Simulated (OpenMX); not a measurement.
# ZrB (Fm-3m) in OpenMX: reference runs

How does ZrB come out in PBE? The cell is run as given and disturbed, and energy against volume gives the equilibrium volume and stiffness.

All numbers are computed with OpenMX 3.8.5; they aren't measurements. Logs are shortened: lines on timing, memory, paths and dates and some standing lists are left out, and cuts for length are marked.

### 1 Starting point

It takes space group Fm-3m (No. 225, cubic). The conventional cell has a = 4.650 Å, b = 4.650 Å, c = 4.650 Å, α = 90.00°, β = 90.00°, γ = 90.00°. Zr (site symmetry m-3m) is surrounded by 6 B at 2.33 Å. B (site symmetry m-3m) has 6 Zr at 2.33 Å as nearest neighbours.

### 2 Single point, PBE

File ZrB.dat:

```
System.CurrrentDirectory             ./
System.Name                          ZrB
DATA.PATH                            ./DFT_DATA13
level.of.stdout                      1
level.of.fileout                     0
Species.Number                       2
<Definition.of.Atomic.Species
  Zr  Zr7.0-s3p2d2           Zr_PBE13
  B   B7.0-s2p2d1            B_PBE13
Definition.of.Atomic.Species>

Atoms.Number                         2
Atoms.SpeciesAndCoordinates.Unit     FRAC
<Atoms.SpeciesAndCoordinates
    1  Zr    0.0000000000    0.0000000000    0.0000000000   6.000  6.000
    2  B     0.5000000000    0.5000000000    0.5000000000   1.500  1.500
Atoms.SpeciesAndCoordinates>

Atoms.UnitVectors.Unit               Ang
<Atoms.UnitVectors
     0.0000000000    2.3250000000    2.3250000000
     2.3250000000    0.0000000000    2.3250000000
     2.3250000000    2.3250000000    0.0000000000
Atoms.UnitVectors>

scf.XcType                           GGA-PBE
scf.SpinPolarization                 off
scf.ElectronicTemperature            580.226
scf.energycutoff                     350.0
scf.maxIter                          100
scf.EigenvalueSolver                 band
scf.Kgrid                            11 11 11
scf.Mixing.Type                      rmm-diisk
scf.Init.Mixing.Weight               0.05
scf.Min.Mixing.Weight                0.001
scf.Max.Mixing.Weight                0.3
scf.Mixing.History                   25
scf.Mixing.StartPulay                8
scf.criterion                        1.0e-8
scf.stress.tensor                    on
MD.Type                              nomd
```

Potentials or basis: OpenMX 2013 PBE set, Zr7.0-s3p2d2, B7.0-s2p2d1, grid cutoff 350 Ry.

The run is started by

```console
$ openmx ZrB.dat -nt 1 > ZrB.std
```

ZrB.out:

```text
Required cutoff energy (Ryd) for 3D-grids = 350.0000
      Used cutoff energy (Ryd) for 3D-grids = 345.1119, 345.1119, 345.1119
  Num. of grids of a-, b-, and c-axes = 30, 30, 30

  Num.Grid1.    30
  Num.Grid2.    30
  Num.Grid3.    30

  Cell_Volume =    169.627153647687 (Bohr^3)
  GridVol     =      0.006282487172 (Bohr^3)
  Cell vectors (bohr) of the grid cell (gtv)
    gtv_a =  0.000000000000,  0.146453764115,  0.146453764115
    gtv_b =  0.146453764115,  0.000000000000,  0.146453764115
    gtv_c =  0.146453764115,  0.146453764115,  0.000000000000
    |gtv_a| =  0.207116899472
    |gtv_b| =  0.207116899472
    |gtv_c| =  0.207116899472

***********************************************************

***********************************************************
                  SCF history at MD= 1
***********************************************************

   SCF=   1  NormRD=  1.000000000000  Uele= -14.032676903016
   SCF=   2  NormRD=  0.827078894762  Uele= -14.055978613691
   SCF=   3  NormRD=  0.543768662244  Uele= -14.115528600443
   SCF=   4  NormRD=  0.238369660485  Uele= -14.179845221542
   SCF=   5  NormRD=  0.124205449825  Uele= -14.197021765046
   SCF=   6  NormRD=  0.079793658972  Uele= -14.196586731788
   SCF=   7  NormRD=  0.054503603606  Uele= -14.193017742152
   SCF=   8  NormRD=  0.037789907486  Uele= -14.189818757991
   SCF=   9  NormRD=  0.002929507011  Uele= -14.182169747103
   SCF=  10  NormRD=  0.000764937295  Uele= -14.183525072500
   SCF=  11  NormRD=  0.000012610813  Uele= -14.183356557481
   SCF=  12  NormRD=  0.000000649321  Uele= -14.183357423408
   SCF=  13  NormRD=  0.000000069727  Uele= -14.183357391305
   SCF=  14  NormRD=  0.000000008371  Uele= -14.183357394527

***********************************************************
        Total energy (Hartree) at MD = 1
***********************************************************

  Uele.        -14.183357394527

  Ukin.         16.767767414999
  UH0.        -871.504794908000
  UH1.           0.013518640348
  Una.         -29.623300560303
  Unl.           8.506699025099
  Uxc0.         -4.487874608726
  Uxc1.         -4.487874608726
  Ucore.       833.481138470171
  Uhub.          0.000000000000
  Ucs.           0.000000000000
  Uzs.           0.000000000000
  Uzo.           0.000000000000
  Uef.           0.000000000000
  UvdW           0.000000000000
  Utot.        -51.334721135137

  Note:
[... 19 lines left out ...]
  (see also PRB 72, 045121(2005) for the energy contributions)

  Chemical potential (Hartree)      -0.307097162786

***********************************************************
           Eigenvalues (Hartree) of SCF KS-eq.
***********************************************************

   Chemical Potential (Hatree) =  -0.30709716278562
   Number of States            =  15.00000000000004
   Eigenvalues
              Up-spin           Down-spin

   kloop=0
   k1=  -0.45454 k2=  -0.45455 k3=  -0.45454

    1   -2.01905658396424  -2.01905658396424
    2   -1.24305685588463  -1.24305685588463
    3   -1.21220808573960  -1.21220808573960
    4   -1.21220804730149  -1.21220804730149
    5   -0.47416157546744  -0.47416157546744
    6   -0.42860181177447  -0.42860181177447
    7   -0.35963868258376  -0.35963868258376
    8   -0.35963856802807  -0.35963856802807
    9   -0.09908162539569  -0.09908162539569
   10   -0.09908112205245  -0.09908112205245
   11   -0.04365305745858  -0.04365305745858
   12    0.06599534694971   0.06599534694971
   13    0.17806981266219   0.17806981266219
   14    0.17807120668721   0.17807120668721
   [... 18 higher levels ...]

   kloop=1
   k1=  -0.45454 k2=  -0.45455 k3=  -0.36363

    1   -2.01903071826292  -2.01903071826292
    2   -1.24112585351808  -1.24112585351808
    3   -1.21358390803531  -1.21358390803531
    4   -1.21310444794738  -1.21310444794738
    5   -0.48391686659807  -0.48391686659807
    6   -0.42277044808690  -0.42277044808690
    7   -0.35345877862484  -0.35345877862484
    8   -0.34805292508603  -0.34805292508603
    9   -0.12939267170913  -0.12939267170913
   10   -0.09391331980544  -0.09391331980544
   11   -0.04817104547958  -0.04817104547958
   12    0.09607374053689   0.09607374053689
   13    0.12505863572105   0.12505863572105
   14    0.18683940924083   0.18683940924083
   [... 18 higher levels ...]

   [... 663 further k-points ...]

   kloop=665
   k1=   0.00000 k2=  -0.00000 k3=   0.00000

    1   -2.02370777838980  -2.02370777838980
    2   -1.20858372311261  -1.20858372311261
    3   -1.20846922341160  -1.20846922341160
    4   -1.20846920456136  -1.20846920456136
    5   -0.61470090905701  -0.61470090905701
    6   -0.23826383583728  -0.23826383583728
    7   -0.23780952749627  -0.23780952749627
    8   -0.23780950451516  -0.23780950451516
    9   -0.17294535308232  -0.17294535308232
   10   -0.17294532489624  -0.17294532489624
   11   -0.15494916110488  -0.15494916110488
   12   -0.15489349020404  -0.15489349020404
   13   -0.15489346741641  -0.15489346741641
   14    0.25601109659718   0.25601109659718
   [... 18 higher levels ...]

***********************************************************
                   Mulliken populations
***********************************************************

  Total spin moment (muB)   0.000000000

                    Up spin      Down spin     Sum           Diff
      1   Zr      6.104181464  6.104181464  12.208362929   0.000000000
      2    B      1.395818536  1.395818536   2.791637071   0.000000000

 Sum of MulP: up   =     7.50000 down          =     7.50000
              total=    15.00000 ideal(neutral)=    15.00000

  Decomposed Mulliken populations

    1   Zr          Up spin      Down spin     Sum           Diff
            multiple
  s           0    1.002830765  1.002830765   2.005661531   0.000000000
   sum over m      1.002830765  1.002830765   2.005661531   0.000000000
  s           1    0.272519741  0.272519741   0.545039482   0.000000000
   sum over m      0.272519741  0.272519741   0.545039482   0.000000000
  s           2    0.015900728  0.015900728   0.031801457   0.000000000
   sum over m      0.015900728  0.015900728   0.031801457   0.000000000
   sum over m+mul  1.291251235  1.291251235   2.582502470   0.000000000
  px          0    1.001658952  1.001658952   2.003317904   0.000000000
  py          0    1.001658955  1.001658955   2.003317910   0.000000000
  pz          0    1.001658963  1.001658963   2.003317926   0.000000000
   sum over m      3.004976870  3.004976870   6.009953740   0.000000000
  px          1    0.132440514  0.132440514   0.264881029   0.000000000
  py          1    0.132439984  0.132439984   0.264879969   0.000000000
  pz          1    0.132439937  0.132439937   0.264879873   0.000000000
   sum over m      0.397320435  0.397320435   0.794640870   0.000000000
   sum over m+mul  3.402297305  3.402297305   6.804594610   0.000000000
  d3z^2-r^2   0    0.351609188  0.351609188   0.703218376   0.000000000
  dx^2-y^2    0    0.351608919  0.351608919   0.703217839   0.000000000
  dxy         0    0.233664522  0.233664522   0.467329043   0.000000000
  dxz         0    0.233664308  0.233664308   0.467328616   0.000000000
  dyz         0    0.233665355  0.233665355   0.467330710   0.000000000
   sum over m      1.404212291  1.404212291   2.808424582   0.000000000
  d3z^2-r^2   1    0.009014191  0.009014191   0.018028382   0.000000000
  dx^2-y^2    1    0.009014090  0.009014090   0.018028179   0.000000000
  dxy         1   -0.003869216 -0.003869216  -0.007738433   0.000000000
  dxz         1   -0.003869212 -0.003869212  -0.007738423   0.000000000
  dyz         1   -0.003869220 -0.003869220  -0.007738439   0.000000000
   sum over m      0.006420633  0.006420633   0.012841266   0.000000000
   sum over m+mul  1.410632924  1.410632924   2.821265848   0.000000000

    2    B          Up spin      Down spin     Sum           Diff
            multiple
  s           0    0.473710965  0.473710965   0.947421929   0.000000000
   sum over m      0.473710965  0.473710965   0.947421929   0.000000000
  s           1   -0.001610736 -0.001610736  -0.003221472   0.000000000
   sum over m     -0.001610736 -0.001610736  -0.003221472   0.000000000
   sum over m+mul  0.472100229  0.472100229   0.944200457   0.000000000
  px          0    0.309172144  0.309172144   0.618344289   0.000000000
  py          0    0.309171393  0.309171393   0.618342785   0.000000000
  pz          0    0.309172015  0.309172015   0.618344031   0.000000000
   sum over m      0.927515552  0.927515552   1.855031105   0.000000000
  px          1   -0.015209806 -0.015209806  -0.030419612   0.000000000
  py          1   -0.015209715 -0.015209715  -0.030419429   0.000000000
  pz          1   -0.015209742 -0.015209742  -0.030419483   0.000000000
   sum over m     -0.045629262 -0.045629262  -0.091258524   0.000000000
   sum over m+mul  0.881886290  0.881886290   1.763772581   0.000000000
  d3z^2-r^2   0    0.006011632  0.006011632   0.012023263   0.000000000
  dx^2-y^2    0    0.006011623  0.006011623   0.012023247   0.000000000
  dxy         0    0.009936239  0.009936239   0.019872478   0.000000000
  dxz         0    0.009936220  0.009936220   0.019872441   0.000000000
  dyz         0    0.009936302  0.009936302   0.019872604   0.000000000
   sum over m      0.041832017  0.041832017   0.083664033   0.000000000
   sum over m+mul  0.041832017  0.041832017   0.083664033   0.000000000

***********************************************************
       xyz-coordinates (Ang) and forces (Hartree/Bohr)
***********************************************************

<coordinates.forces
  2
    1    Zr     0.00000   0.00000   0.00000   0.000000000196 -0.000000000000 -0.000000000000
    2     B     2.32500   2.32500   2.32500  -0.000000000196  0.000000000000  0.000000000000
coordinates.forces>

***********************************************************
       Fractional coordinates of the final structure
***********************************************************

     1     Zr     0.00000000000000   0.00000000000000   0.00000000000000
     2      B     0.50000000000000   0.50000000000000   0.50000000000000
```

Wall time 1.7 min (1 thread of Arm Neoverse V1, shared host); peak memory 0.55 GiB.

Results:

| Quantity | Value |
| --- | --- |
| Free energy | -1396.8981 eV |
| Pressure | 35.2 GPa |
| Band gap on the k mesh | none (metal or under the smearing width) |

Caveat: the pressure on the cell as given is tens of GPa; the basis of atomic orbitals isn't converged, which shifts pressures, moduli and gaps.

### 3 Single point, PBE (atoms moved at random, drawn with an rms of 0.05 Å)

Changes to ZrB.dat since step 2:

```diff
@@ -14,4 +14,4 @@
 <Atoms.SpeciesAndCoordinates
-    1  Zr    0.0000000000    0.0000000000    0.0000000000   6.000  6.000
-    2  B     0.5000000000    0.5000000000    0.5000000000   1.500  1.500
+    1  Zr   -0.0015920000    0.0098860000    0.0041700000   6.000  6.000
+    2  B     0.5024290000    0.4913190000    0.5152160000   1.500  1.500
 Atoms.SpeciesAndCoordinates>
```

Potentials or basis: OpenMX 2013 PBE set, Zr7.0-s3p2d2, B7.0-s2p2d1, grid cutoff 350 Ry.

The run is started by

```console
$ openmx ZrB.dat -nt 1 > ZrB.std
```

ZrB.out:

```text
Required cutoff energy (Ryd) for 3D-grids = 350.0000
      Used cutoff energy (Ryd) for 3D-grids = 345.1119, 345.1119, 345.1119
  Num. of grids of a-, b-, and c-axes = 30, 30, 30

  Num.Grid1.    30
  Num.Grid2.    30
  Num.Grid3.    30

  Cell_Volume =    169.627153647687 (Bohr^3)
  GridVol     =      0.006282487172 (Bohr^3)
  Cell vectors (bohr) of the grid cell (gtv)
    gtv_a =  0.000000000000,  0.146453764115,  0.146453764115
    gtv_b =  0.146453764115,  0.000000000000,  0.146453764115
    gtv_c =  0.146453764115,  0.146453764115,  0.000000000000
    |gtv_a| =  0.207116899472
    |gtv_b| =  0.207116899472
    |gtv_c| =  0.207116899472

***********************************************************

***********************************************************
                  SCF history at MD= 1
***********************************************************

   SCF=   1  NormRD=  1.000000000000  Uele= -14.034391364654
   SCF=   2  NormRD=  0.831974830450  Uele= -14.057603988109
   SCF=   3  NormRD=  0.539415786701  Uele= -14.118532285250
   SCF=   4  NormRD=  0.233889659502  Uele= -14.181766238112
   SCF=   5  NormRD=  0.122948025302  Uele= -14.197933976205
   SCF=   6  NormRD=  0.079178048347  Uele= -14.197271926381
   SCF=   7  NormRD=  0.054083509818  Uele= -14.193681582071
   SCF=   8  NormRD=  0.037488151599  Uele= -14.190503299833
   SCF=   9  NormRD=  0.002849921663  Uele= -14.182963190826
   SCF=  10  NormRD=  0.000791279002  Uele= -14.184295707053
   SCF=  11  NormRD=  0.000031410120  Uele= -14.184115872682
   SCF=  12  NormRD=  0.000006548913  Uele= -14.184115679004
   SCF=  13  NormRD=  0.000001590203  Uele= -14.184115855314
   SCF=  14  NormRD=  0.000000034534  Uele= -14.184116094885
   SCF=  15  NormRD=  0.000000004089  Uele= -14.184116098918

***********************************************************
        Total energy (Hartree) at MD = 1
***********************************************************
[... 132 lines left out ...]
   sum over m      1.002798358  1.002798358   2.005596717   0.000000000
  s           1    0.272514554  0.272514554   0.545029108   0.000000000
   sum over m      0.272514554  0.272514554   0.545029108   0.000000000
  s           2    0.015898093  0.015898093   0.031796185   0.000000000
   sum over m      0.015898093  0.015898093   0.031796185   0.000000000
   sum over m+mul  1.291211005  1.291211005   2.582422010   0.000000000
  px          0    1.001687535  1.001687535   2.003375070   0.000000000
  py          0    1.001661127  1.001661127   2.003322254   0.000000000
  pz          0    1.001654638  1.001654638   2.003309277   0.000000000
   sum over m      3.005003300  3.005003300   6.010006600   0.000000000
  px          1    0.132329629  0.132329629   0.264659258   0.000000000
  py          1    0.132428133  0.132428133   0.264856266   0.000000000
  pz          1    0.132429767  0.132429767   0.264859535   0.000000000
   sum over m      0.397187529  0.397187529   0.794375059   0.000000000
   sum over m+mul  3.402190829  3.402190829   6.804381658   0.000000000
  d3z^2-r^2   0    0.351453407  0.351453407   0.702906813   0.000000000
  dx^2-y^2    0    0.351350238  0.351350238   0.702700476   0.000000000
  dxy         0    0.233887506  0.233887506   0.467775012   0.000000000
  dxz         0    0.233860043  0.233860043   0.467720087   0.000000000
  dyz         0    0.234129632  0.234129632   0.468259265   0.000000000
   sum over m      1.404680827  1.404680827   2.809361653   0.000000000
  d3z^2-r^2   1    0.008984651  0.008984651   0.017969301   0.000000000
  dx^2-y^2    1    0.008971696  0.008971696   0.017943393   0.000000000
  dxy         1   -0.003868817 -0.003868817  -0.007737635   0.000000000
  dxz         1   -0.003862510 -0.003862510  -0.007725019   0.000000000
  dyz         1   -0.003878775 -0.003878775  -0.007757550   0.000000000
   sum over m      0.006346245  0.006346245   0.012692489   0.000000000
   sum over m+mul  1.411027071  1.411027071   2.822054143   0.000000000

    2    B          Up spin      Down spin     Sum           Diff
            multiple
  s           0    0.473031703  0.473031703   0.946063406   0.000000000
   sum over m      0.473031703  0.473031703   0.946063406   0.000000000
  s           1   -0.001486974 -0.001486974  -0.002973948   0.000000000
   sum over m     -0.001486974 -0.001486974  -0.002973948   0.000000000
   sum over m+mul  0.471544729  0.471544729   0.943089458   0.000000000
  px          0    0.309678578  0.309678578   0.619357156   0.000000000
  py          0    0.308978268  0.308978268   0.617956535   0.000000000
  pz          0    0.309044336  0.309044336   0.618088671   0.000000000
   sum over m      0.927701181  0.927701181   1.855402362   0.000000000
  px          1   -0.015195077 -0.015195077  -0.030390153   0.000000000
  py          1   -0.015154610 -0.015154610  -0.030309219   0.000000000
  pz          1   -0.015160308 -0.015160308  -0.030320617   0.000000000
   sum over m     -0.045509995 -0.045509995  -0.091019989   0.000000000
   sum over m+mul  0.882191186  0.882191186   1.764382373   0.000000000
  d3z^2-r^2   0    0.006041477  0.006041477   0.012082955   0.000000000
  dx^2-y^2    0    0.006031294  0.006031294   0.012062587   0.000000000
  dxy         0    0.009924608  0.009924608   0.019849217   0.000000000
  dxz         0    0.009926180  0.009926180   0.019852361   0.000000000
  dyz         0    0.009911619  0.009911619   0.019823238   0.000000000
   sum over m      0.041835179  0.041835179   0.083670357   0.000000000
   sum over m+mul  0.041835179  0.041835179   0.083670357   0.000000000

***********************************************************
       xyz-coordinates (Ang) and forces (Hartree/Bohr)
***********************************************************

<coordinates.forces
  2
    1    Zr     0.03268   2.33099   2.34428  -0.003636006292  0.007387557249 -0.007082780960
    2     B     2.34019   2.36602   2.31046   0.003653573486 -0.007397328222  0.007123970510
coordinates.forces>

***********************************************************
       Fractional coordinates of the final structure
***********************************************************

     1     Zr     0.99840800000000   0.00988600000000   0.00417000000000
     2      B     0.50242900000000   0.49131900000000   0.51521600000000
```

Wall time 1.8 min (1 thread of Arm Neoverse V1, shared host); peak memory 0.55 GiB.

Results:

- Free energy: -1396.8837 eV
- Pressure: 35.4 GPa
- Largest force: 0.561 eV/Å
- Band gap on the k mesh: none (metal or under the smearing width)

Forces in eV/Å, atoms in the order of the input:
```
Zr  -0.187  0.380 -0.364
B    0.188 -0.380  0.366
```

Caveat: the basis of atomic orbitals isn't converged, which shifts pressures, moduli and gaps.

[end of part 1 of 2]
